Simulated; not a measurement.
A 4-atom cell of Li3Sb started from a crystallographic database was relaxed with 5 functionals in a PAW code, cell and atoms free, the symmetry of the start kept (meshes: PBE 6×6×6, r2SCAN 6×6×6, PBEsol 6×6×6, LDA 6×6×6, HSE06 4×4×4). No spin polarisation and no zero-point or thermal motion.

The r2SCAN result:
```cif
data_structure
_symmetry_space_group_name_H-M 'Fm-3m'
_symmetry_Int_Tables_number 225
_cell_length_a 6.5429
_cell_length_b 6.5429
_cell_length_c 6.5429
_cell_angle_alpha 90.000
_cell_angle_beta 90.000
_cell_angle_gamma 90.000
_cell_volume 280.10
loop_
_atom_site_label
_atom_site_type_symbol
_atom_site_symmetry_multiplicity
_atom_site_Wyckoff_symbol
_atom_site_fract_x
_atom_site_fract_y
_atom_site_fract_z
_atom_site_occupancy
Li1 Li 8 c 0.25000 0.75000 0.75000 1
Li2 Li 4 b 0.50000 0.00000 0.00000 1
Sb1 Sb 4 a 0.00000 0.00000 0.00000 1
```

The symmetry is Fm-3m (No. 225, cubic); conventional cell a = 6.543 Å, 17.51 Å³ an atom. Around Li lie 4 Li at 2.83 Å and 4 Sb at 2.83 Å; around Li lie 8 Li at 2.83 Å and 6 Sb at 3.27 Å; around Sb lie 14 Li at 2.83–3.27 Å.

(1) What lattice does PBEsol give?

(2) How does the cell change with PBE?

(3) Held at the r2SCAN cell, what mean stress do LDA and PBE find, and does its sign point to their own minimum?

Answers

(1) a = 6.488 Å; the volume differs by -2.5 % from r2SCAN's. Li is surrounded by 4 Li at 2.81 Å and 4 Sb at 2.81 Å; Li is surrounded by 8 Li at 2.81 Å and 6 Sb at 3.24 Å; Sb is surrounded by 14 Li at 2.81–3.24 Å.

(2) a = 6.550 Å; the volume differs by +0.3 % from r2SCAN's. Around Li lie 4 Li at 2.84 Å and 4 Sb at 2.84 Å; around Li lie 8 Li at 2.84 Å and 6 Sb at 3.28 Å; around Sb lie 14 Li at 2.84–3.28 Å.

(3) Yes. LDA -2.41 GPa, and its relaxed volume is -7.3 % from r2SCAN's; PBE +0.11 GPa, and its relaxed volume is +0.3 % from r2SCAN's. Compression counts positive, so a positive stress asks for a larger cell.

Wall times with 4 atoms in the input: LDA single point, 1.4 s; PBE band structure, 2 s; PBE relaxation, 2.1 s; PBEsol relaxation, 2.4 s; LDA relaxation, 2.5 s; r2SCAN relaxation, 4.6 s; HSE06 relaxation, 30 s. They ran on 2 threads of Arm Neoverse V2. Launch command: `dft run input.yaml --threads 2 --pin off --max-ram 2211MiB --backend cpu --events-out ev --progress --plain --runs-dir out`. Each time covers all that its run computed. The hosts were shared, so the times are rough. The program was a development build.
